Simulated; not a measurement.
# Ga2AsP: convergence and cost

The task, for Ga2AsP: make a cell with atoms moved and axes strained at random, then sweep the plane-wave cutoff on the displaced cell.

Computed with an electronic-structure code (DFT r2SCAN, scalar-relativistic, plane waves, PAW, unless a step's input says otherwise).

1 further run of the same task is left out (set aside as unsound or not needed). Runs told in other sessions of the task aren't counted.

## (1) Starting point

It takes space group R3m (No. 160, trigonal). Conventional cell: a = 3.930 Å, b = 3.930 Å, c = 19.252 Å, α = 90.00°, β = 90.00°, γ = 120.00°. Around Ga (site symmetry 3m) lie 3 P at 2.39 Å and 1 As at 2.45 Å. Around Ga (site symmetry 3m) lie 1 P at 2.36 Å and 3 As at 2.42 Å. Around P (site symmetry 3m) lie 4 Ga at 2.36 to 2.39 Å. Around As (site symmetry 3m) lie 4 Ga at 2.42 to 2.45 Å.

As a file:

```
CELL_PARAMETERS angstrom
1.96511 1.13456 6.41726
-1.96511 1.13456 6.41726
0.00000 -2.26911 6.41726
ATOMIC_POSITIONS crystal
Ga 0.99756 0.99756 0.99756
Ga 0.50249 0.50249 0.50249
P 0.62502 0.62502 0.62502
As 0.12493 0.12493 0.12493
```

The structure comes from the Materials Project (structure only); it is used as listed.

## (2) The base run, which the others are set against

input.yaml reads:

```yaml
crystal:
  lattice:
    - [1.965109438, 1.134556463, 6.4172648725]
    - [-1.965109438, 1.134556463, 6.4172648725]
    - [0.0, -2.2691129261, 6.4172648725]
  atoms:
    - { symbol: Ga, position: [0.9975557, 0.9975557, 0.9975557] }
    - { symbol: Ga, position: [0.50249104, 0.50249104, 0.50249104] }
    - { symbol: P, position: [0.62501978, 0.62501978, 0.62501978] }
    - { symbol: As, position: [0.12493347, 0.12493347, 0.12493347] }
basis:
  ecutwfc: 500
kpoints:
  mp_grid: { grid: [12, 12, 12] }
hamiltonian:
  xc: r2scan
scf:
  occupations: { method: gaussian, width: 0.02 }
output:
  forces: true
  stress: true
  eigenvalues: true
  populations: true
  write_density: true
  write_potential: true
  elf: true
  volumetric_format: npy
```

It was run beforehand and gave: -3301.5509 eV/atom at zero smearing, pressure 0.02 GPa, largest force 0.017 eV/Å, gap on the mesh 1.46 eV, in 7 SCF cycles and 2.2 min.

## (3) Atoms moved at random, cell strained

input.yaml reads:

```yaml
crystal:
  lattice:
    - [1.9829349288, 1.2774844845, 6.4997209935]
    - [-1.8971794053, 1.2787655441, 6.473234254]
    - [0.0439871919, -2.1509771236, 6.4148263824]
  atoms:
    - { symbol: Ga, position: [0.998463314, 0.9526134614, 1.0242669286] }
    - { symbol: Ga, position: [0.5104861447, 0.5491568022, 0.4380316198] }
    - { symbol: P, position: [0.6181037152, 0.6309053405, 0.6333449578] }
    - { symbol: As, position: [0.1173726837, 0.1287457467, 0.1255188201] }
basis:
  ecutwfc: 500
kpoints:
  mp_grid: { grid: [8, 8, 8] }
hamiltonian:
  xc: r2scan
scf:
  occupations: { method: gaussian, width: 0.02 }
output:
  forces: true
  stress: true
  eigenvalues: true
```

On the command line:

```console
> dft run input.yaml --threads 1 --pin off --max-ram 2560MiB --backend cpu --events-out ev --progress --plain --runs-dir out
```

Output (excerpt; [...] marks lines left out):

```text
Warning: RAYON_NUM_THREADS=1 ignored (pool sized by the plan → 1); use --threads N
[...]
Pseudopotentials: kind: paw
Pseudopotential: Ga, paw, valence charge 13, recommended cutoff 500 eV (meta_gga), Ga.paw
Pseudopotential: P, paw, valence charge 5, recommended cutoff 500 eV (meta_gga), P.paw
Pseudopotential: As, paw, valence charge 15, recommended cutoff 500 eV (meta_gga), As.paw
Functional definition: r2SCAN
[...]
Crystal: 4 atoms, lattice volume = 85.945 Å³
Basis set: ecut = 500 eV, 2185 PW (Γ), FFT grids on a1−a2, a1−a3, a3, exchange–correlation on 120×120×200 points (64 copies of the dense FFT grid, shifted against one another)
Bands: 28, of which v1, the nominal top of the filled ones, is band 23 counted from 1 (22 counted from 0)
Symmetry: 1 space group operations
Space group: P1 (ITA 1), of the structure as read, at distance tolerance 4.4e-5 Å
k-points: 260 of 512 (time reversal used)
[...]
SCF iter   1: F=—  HF=-13205.653870 eV  |F-HF|=—  |Δ(HF+E_count)|=         —  Δρ=8.45e-3  dr2=3.73e-2  dr2_τ=1.22e-2  ethr=1.77e-3  ⟨swp⟩=6.7  Hψ=33601  notcnv=0
[...]
SCF iter   7: F=-13205.668689 eV  HF=-13205.668689 eV  |F-HF|=8.69e-9  |Δ(HF+E_count)|=   1.18e-6  Δρ=8.06e-6  dr2=7.48e-8  dr2_τ=1.66e-9  ethr=2.17e-10  ⟨swp⟩=5.0  Hψ=34605  notcnv=0
[...]
SCF converged after 7 iterations
Free energy (F): -13205.668689 eV
[...]
E sigma→0 (E₀):  -13205.668689 eV
Fermi energy:    8.292123 eV
[...]
--- Forces (eV/Å), atoms counted from 1 ---
  atom   1  Ga    -1.20854349     0.49486422     1.16569265
  atom   2  Ga     0.77708405    -1.99231533     1.13222088
  atom   3  P      1.13041314    -0.32663041    -1.30056378
  atom   4  As    -0.69894166     1.82411200    -0.99736294
[...]
--- Stress (GPa, compression-positive) ---
        8.019561       0.873378      -0.362233
        0.873378       0.271364      -2.994276
       -0.362234      -2.994276      -2.428366
  P = ⅓ Tr σ = 1.9542 GPa (19.542 kbar)
--- Band table (eV; the first three rows and the last of 260) ---
  k-point 0: bands = ["-28.0939", "-28.0854", "-28.0627", "-28.0478", "-28.0446", "-8.0291", "-7.9602", "-7.9384", "-7.8586", "-7.8466", "-7.7573", "-7.6932", "-7.6604", "-7.5892", "-7.5727", "-5.6868", "-3.8906", "0.9629", "5.6404", "6.1562", "7.1241", "7.6573", "7.8990", "8.7570", [...]
[...]
```

Run time: 1.8 min. Hardware: 1 thread of AMD EPYC 7R43 (Zen 3), shared host; peak memory 0.98 GiB.

The change: all atoms moved at random (spread 0.1 Å), cell strained at random (1 %), on a 8×8×8 mesh.

Result: -3301.4172 eV/atom at zero smearing, pressure 1.95 GPa, largest force 2.420 eV/Å and a gap of 0.79 eV on the mesh.

## (4) Plane-wave cutoff on the displaced cell: 200 eV

input.yaml: that of step 3 with these lines changed.

```diff
@@ -11,3 +11,3 @@
 basis:
-  ecutwfc: 500
+  ecutwfc: 200
 kpoints:
```

On the command line:

```console
> dft run input.yaml --threads 1 --pin off --max-ram 2560MiB --backend cpu --events-out ev --progress --plain --runs-dir out
```

Output (excerpt; [...] marks lines left out):

```text
Warning: basis.ecutwfc = 200 eV is below the records' recommended 500 eV, and the density's cutoff is lower with it unless basis.ecutrho_ratio is high enough to keep the records' density cutoff: compare with a run at a higher cutoff
Warning: RAYON_NUM_THREADS=1 ignored (pool sized by the plan → 1); use --threads N
[...]
[... 5 set-up lines as earlier in the session ...]
[...]
Crystal: 4 atoms, lattice volume = 85.945 Å³
Basis set: ecut = 200 eV, 559 PW (Γ), FFT grids on a1−a2, a1−a3, a3, exchange–correlation on 72×80×128 points (64 copies of the dense FFT grid, shifted against one another)
Bands: 28, of which v1, the nominal top of the filled ones, is band 23 counted from 1 (22 counted from 0)
[... 2 set-up lines as earlier in the session ...]
k-points: 260 of 512 (time reversal used)
[...]
SCF iter   1: F=—  HF=-13187.796762 eV  |F-HF|=—  |Δ(HF+E_count)|=         —  Δρ=4.31e-2  dr2=7.00e-1  dr2_τ=7.73e-2  ethr=1.77e-3  ⟨swp⟩=5.5  Hψ=28887  notcnv=0
[...]
SCF iter   8: F=-13183.051013 eV  HF=-13183.051013 eV  |F-HF|=1.95e-8  |Δ(HF+E_count)|=   2.12e-8  Δρ=7.37e-6  dr2=7.23e-8  dr2_τ=9.63e-10  ethr=2.17e-10  ⟨swp⟩=6.0  Hψ=27770  notcnv=0
[...]
SCF converged after 8 iterations
Free energy (F): -13183.051013 eV
[...]
E sigma→0 (E₀):  -13183.051013 eV
Fermi energy:    8.156421 eV
[...]
--- Forces (eV/Å), atoms counted from 1 ---
  atom   1  Ga    -1.30904340     0.48385060     1.11974767
  atom   2  Ga     0.90437276    -2.03891092     1.36354093
  atom   3  P      1.22694235    -0.36975698    -1.34211049
  atom   4  As    -0.82226428     1.92481564    -1.14118184
[...]
--- Stress (GPa, compression-positive) ---
        8.911809       0.459588      -0.121812
        0.459588       2.164298      -2.983279
       -0.121813      -2.983278      -2.055242
  P = ⅓ Tr σ = 3.0070 GPa (30.070 kbar)
--- Band table (eV; the first three rows and the last of 260) ---
[... band rows left out ...]
[...]
```

Run time: 32 s. Hardware: 1 thread of AMD EPYC 7R43 (Zen 3), shared host; peak memory 0.55 GiB.

Read-out: -3295.7628 eV/atom at zero smearing, pressure 3.01 GPa, largest force 2.614 eV/Å and a gap of 0.84 eV on the mesh. The log warns that the cutoff lies under the recommended one.

## (5) Plane-wave cutoff on the displaced cell: 250 eV

input.yaml: that of step 4 with these lines changed.

```diff
@@ -11,3 +11,3 @@
 basis:
-  ecutwfc: 200
+  ecutwfc: 250
 kpoints:
```

On the command line:

```console
> dft run input.yaml --threads 1 --pin off --max-ram 2560MiB --backend cpu --events-out ev --progress --plain --runs-dir out
```

Output (excerpt; [...] marks lines left out):

```text
Warning: basis.ecutwfc = 250 eV is below the records' recommended 500 eV, and the density's cutoff is lower with it unless basis.ecutrho_ratio is high enough to keep the records' density cutoff: compare with a run at a higher cutoff
Warning: RAYON_NUM_THREADS=1 ignored (pool sized by the plan → 1); use --threads N
[...]
[... 5 set-up lines as earlier in the session ...]
[...]
Crystal: 4 atoms, lattice volume = 85.945 Å³
Basis set: ecut = 250 eV, 753 PW (Γ), FFT grids on a1−a2, a1−a3, a3, exchange–correlation on 96×96×144 points (64 copies of the dense FFT grid, shifted against one another)
Bands: 28, of which v1, the nominal top of the filled ones, is band 23 counted from 1 (22 counted from 0)
[... 2 set-up lines as earlier in the session ...]
k-points: 260 of 512 (time reversal used)
[...]
SCF iter   1: F=—  HF=-13202.389095 eV  |F-HF|=—  |Δ(HF+E_count)|=         —  Δρ=5.11e-3  dr2=2.00e-2  dr2_τ=1.86e-2  ethr=1.77e-3  ⟨swp⟩=5.9  Hψ=30358  notcnv=0
[...]
SCF iter   8: F=-13202.180259 eV  HF=-13202.180259 eV  |F-HF|=5.74e-9  |Δ(HF+E_count)|=   1.49e-7  Δρ=3.83e-6  dr2=2.48e-8  dr2_τ=2.55e-10  ethr=2.17e-10  ⟨swp⟩=6.0  Hψ=27278  notcnv=0
[...]
SCF converged after 8 iterations
Free energy (F): -13202.180259 eV
[...]
E sigma→0 (E₀):  -13202.180259 eV
Fermi energy:    8.277400 eV
[...]
--- Forces (eV/Å), atoms counted from 1 ---
  atom   1  Ga    -1.23866415     0.49359421     1.21956973
  atom   2  Ga     0.73525271    -2.06948339     1.20723038
  atom   3  P      1.17658282    -0.33759773    -1.32196945
  atom   4  As    -0.67317110     1.91349356    -1.10482735
[...]
--- Stress (GPa, compression-positive) ---
        9.433405       1.025731      -0.449080
        1.025731       1.135874      -3.179863
       -0.449080      -3.179863      -2.455140
  P = ⅓ Tr σ = 2.7047 GPa (27.047 kbar)
--- Band table (eV; the first three rows and the last of 260) ---
[... band rows left out ...]
[...]
```

Run time: 46 s. Hardware: 1 thread of AMD EPYC 7R43 (Zen 3), shared host; peak memory 0.64 GiB.

Read-out: -3300.5451 eV/atom at zero smearing, pressure 2.70 GPa, largest force 2.506 eV/Å and a gap of 0.80 eV on the mesh. The log warns that the cutoff lies under the recommended one.

## (6) Plane-wave cutoff on the displaced cell: 300 eV

input.yaml: that of step 5 with these lines changed.

```diff
@@ -11,3 +11,3 @@
 basis:
-  ecutwfc: 250
+  ecutwfc: 300
 kpoints:
```

On the command line:

```console
> dft run input.yaml --threads 1 --pin off --max-ram 2560MiB --backend cpu --events-out ev --progress --plain --runs-dir out
```

Output (excerpt; [...] marks lines left out):

```text
Warning: basis.ecutwfc = 300 eV is below the records' recommended 500 eV, and the density's cutoff is lower with it unless basis.ecutrho_ratio is high enough to keep the records' density cutoff: compare with a run at a higher cutoff
Warning: RAYON_NUM_THREADS=1 ignored (pool sized by the plan → 1); use --threads N
[...]
[... 5 set-up lines as earlier in the session ...]
[...]
Crystal: 4 atoms, lattice volume = 85.945 Å³
Basis set: ecut = 300 eV, 1037 PW (Γ), FFT grids on a1−a2, a1−a3, a3, exchange–correlation on 96×96×160 points (64 copies of the dense FFT grid, shifted against one another)
Bands: 28, of which v1, the nominal top of the filled ones, is band 23 counted from 1 (22 counted from 0)
[... 2 set-up lines as earlier in the session ...]
k-points: 260 of 512 (time reversal used)
[...]
SCF iter   1: F=—  HF=-13205.299163 eV  |F-HF|=—  |Δ(HF+E_count)|=         —  Δρ=7.72e-3  dr2=3.19e-2  dr2_τ=1.22e-2  ethr=1.77e-3  ⟨swp⟩=6.4  Hψ=34879  notcnv=0
[...]
SCF iter   8: F=-13205.335864 eV  HF=-13205.335864 eV  |F-HF|=8.53e-10  |Δ(HF+E_count)|=   5.37e-8  Δρ=3.11e-6  dr2=9.21e-9  dr2_τ=3.05e-10  ethr=2.17e-10  ⟨swp⟩=6.0  Hψ=29222  notcnv=0
[...]
SCF converged after 8 iterations
Free energy (F): -13205.335864 eV
[...]
E sigma→0 (E₀):  -13205.335864 eV
Fermi energy:    8.293606 eV
[...]
--- Forces (eV/Å), atoms counted from 1 ---
  atom   1  Ga    -1.20986681     0.49163381     1.16047520
  atom   2  Ga     0.79169243    -1.99162970     1.13919585
  atom   3  P      1.13317641    -0.32461650    -1.29765056
  atom   4  As    -0.71500302     1.82461884    -1.00202162
[...]
--- Stress (GPa, compression-positive) ---
        8.065601       0.855390      -0.339558
        0.855390       0.337868      -2.980887
       -0.339558      -2.980886      -2.337927
  P = ⅓ Tr σ = 2.0218 GPa (20.218 kbar)
--- Band table (eV; the first three rows and the last of 260) ---
[... band rows left out ...]
[...]
```

Wall time 50 s (1 thread of AMD EPYC 7R43 (Zen 3), shared host); peak memory 0.7 GiB.

Result: -3301.3340 eV/atom at zero smearing, pressure 2.02 GPa, largest force 2.427 eV/Å and a gap of 0.79 eV on the mesh. The log warns that the cutoff lies under the recommended one.

## (7) Plane-wave cutoff on the displaced cell: 350 eV

input.yaml: that of step 6 with these lines changed.

```diff
@@ -11,3 +11,3 @@
 basis:
-  ecutwfc: 300
+  ecutwfc: 350
 kpoints:
```

On the command line:

```console
> dft run input.yaml --threads 1 --pin off --max-ram 2560MiB --backend cpu --events-out ev --progress --plain --runs-dir out
```

Output (excerpt; [...] marks lines left out):

```text
Warning: basis.ecutwfc = 350 eV is below the records' recommended 500 eV, and the density's cutoff is lower with it unless basis.ecutrho_ratio is high enough to keep the records' density cutoff: compare with a run at a higher cutoff
Warning: RAYON_NUM_THREADS=1 ignored (pool sized by the plan → 1); use --threads N
[...]
[... 5 set-up lines as earlier in the session ...]
[...]
Crystal: 4 atoms, lattice volume = 85.945 Å³
Basis set: ecut = 350 eV, 1267 PW (Γ), FFT grids on a1−a2, a1−a3, a3, exchange–correlation on 96×100×180 points (64 copies of the dense FFT grid, shifted against one another)
Bands: 28, of which v1, the nominal top of the filled ones, is band 23 counted from 1 (22 counted from 0)
[... 2 set-up lines as earlier in the session ...]
k-points: 260 of 512 (time reversal used)
[...]
SCF iter   1: F=—  HF=-13205.622165 eV  |F-HF|=—  |Δ(HF+E_count)|=         —  Δρ=8.18e-3  dr2=3.54e-2  dr2_τ=1.19e-2  ethr=1.77e-3  ⟨swp⟩=6.5  Hψ=33124  notcnv=0
[...]
SCF iter   7: F=-13205.637793 eV  HF=-13205.637793 eV  |F-HF|=1.02e-8  |Δ(HF+E_count)|=   9.17e-7  Δρ=8.62e-6  dr2=7.73e-8  dr2_τ=1.63e-9  ethr=2.17e-10  ⟨swp⟩=4.8  Hψ=38048  notcnv=0
[...]
SCF converged after 7 iterations
Free energy (F): -13205.637793 eV
[...]
E sigma→0 (E₀):  -13205.637793 eV
Fermi energy:    8.294735 eV
[...]
--- Forces (eV/Å), atoms counted from 1 ---
  atom   1  Ga    -1.20526161     0.49335107     1.16246180
  atom   2  Ga     0.77691092    -1.98993302     1.13150555
  atom   3  P      1.12781826    -0.32591772    -1.29830500
  atom   4  As    -0.69946315     1.82253705    -0.99567258
[...]
--- Stress (GPa, compression-positive) ---
        8.039407       0.866072      -0.358334
        0.866072       0.298449      -2.992375
       -0.358335      -2.992374      -2.394165
  P = ⅓ Tr σ = 1.9812 GPa (19.812 kbar)
--- Band table (eV; the first three rows and the last of 260) ---
[... band rows left out ...]
[...]
```

Run time: 72 s. Hardware: 1 thread of AMD EPYC 7R43 (Zen 3), shared host; peak memory 0.74 GiB.

Read-out: -3301.4094 eV/atom at zero smearing, pressure 1.98 GPa, largest force 2.417 eV/Å and a gap of 0.79 eV on the mesh. The log warns that the cutoff lies under the recommended one.

## (8) Plane-wave cutoff on the displaced cell set to 600 eV

input.yaml: that of step 7 with these lines changed.

```diff
@@ -11,3 +11,3 @@
 basis:
-  ecutwfc: 350
+  ecutwfc: 600
 kpoints:
```

On the command line:

```console
> dft run input.yaml --threads 1 --pin off --max-ram 2560MiB --backend cpu --events-out ev --progress --plain --runs-dir out
```

Output (excerpt; [...] marks lines left out):

```text
Warning: RAYON_NUM_THREADS=1 ignored (pool sized by the plan → 1); use --threads N
[...]
[... 5 set-up lines as earlier in the session ...]
[...]
Crystal: 4 atoms, lattice volume = 85.945 Å³
Basis set: ecut = 600 eV, 2867 PW (Γ), FFT grids on a1−a2, a1−a3, a3, exchange–correlation on 128×128×240 points (64 copies of the dense FFT grid, shifted against one another)
Bands: 28, of which v1, the nominal top of the filled ones, is band 23 counted from 1 (22 counted from 0)
[... 2 set-up lines as earlier in the session ...]
k-points: 260 of 512 (time reversal used)
[...]
SCF iter   1: F=—  HF=-13205.656463 eV  |F-HF|=—  |Δ(HF+E_count)|=         —  Δρ=8.57e-3  dr2=3.81e-2  dr2_τ=1.23e-2  ethr=1.77e-3  ⟨swp⟩=6.7  Hψ=33906  notcnv=0
[...]
SCF iter   7: F=-13205.671560 eV  HF=-13205.671560 eV  |F-HF|=2.08e-8  |Δ(HF+E_count)|=   1.31e-6  Δρ=8.71e-6  dr2=8.29e-8  dr2_τ=1.43e-9  ethr=2.17e-10  ⟨swp⟩=5.0  Hψ=35327  notcnv=0
[...]
SCF converged after 7 iterations
Free energy (F): -13205.671560 eV
[...]
E sigma→0 (E₀):  -13205.671560 eV
Fermi energy:    8.291769 eV
[...]
--- Forces (eV/Å), atoms counted from 1 ---
  atom   1  Ga    -1.20860854     0.49493703     1.16580289
  atom   2  Ga     0.77699934    -1.99252206     1.13238105
  atom   3  P      1.13047616    -0.32667064    -1.30067622
  atom   4  As    -0.69886049     1.82429387    -0.99752425
[...]
--- Stress (GPa, compression-positive) ---
        8.018043       0.873672      -0.362362
        0.873672       0.268817      -2.994599
       -0.362362      -2.994599      -2.431085
  P = ⅓ Tr σ = 1.9519 GPa (19.519 kbar)
--- Band table (eV; the first three rows and the last of 260) ---
[... band rows left out ...]
[...]
```

It took 2.8 min on 1 thread of AMD EPYC 7R43 (Zen 3), shared host; peak memory 1.2 GiB.

This run gives -3301.4179 eV/atom at zero smearing, pressure 1.95 GPa, largest force 2.420 eV/Å and a gap of 0.79 eV on the mesh.

## (9) Summary: the plane-wave cutoff on the displaced cell

ΔE: energy per atom at zero smearing, less that of the run at 600 eV. Pressure is positive in compression and holds a correction for the finite cutoff (Pulay stress).

```csv
cutoff (eV),ΔE (meV/atom),pressure (GPa),largest change of a force component (eV/Å),gap on the mesh (eV),plane waves at Γ,SCF cycles,CPU time
200,5655,3.01,0.231,0.839,559,8,33 s
250,873,2.70,0.107,0.795,753,8,46 s
300,83.9,2.02,0.016,0.792,1037,8,50 s
350,8.44,1.98,0.003,0.786,1267,7,72 s
500,0.72,1.95,0.000,0.786,2185,7,1.8 min
600,0.00,1.95,0.000,0.786,2867,7,2.8 min
```

CPU times come from a shared host, so they are rough.

## (10) Summary of results

```
                                                                        quantity                                      value
                                                                  displaced cell  pressure 2.0 GPa, gap on the mesh 0.79 eV
plane-wave cutoff on the displaced cell: within 10 and 1 meV/atom of 600 eV from                             350 eV; 500 eV
```

In the sweep of the plane-wave cutoff on the displaced cell, 500 eV already comes within 1 meV/atom of the reference, and so do all later runs, at about 0.64 of the reference's time. That is measured against the best run here, which may itself be short of the limit. Much of this error cancels in differences between similar cells. The pressure is off by up to 1.1 GPa. Forces stay within 0.01 eV/Å of the reference from 350 eV on. The settings are coarse, so take the values as rough.
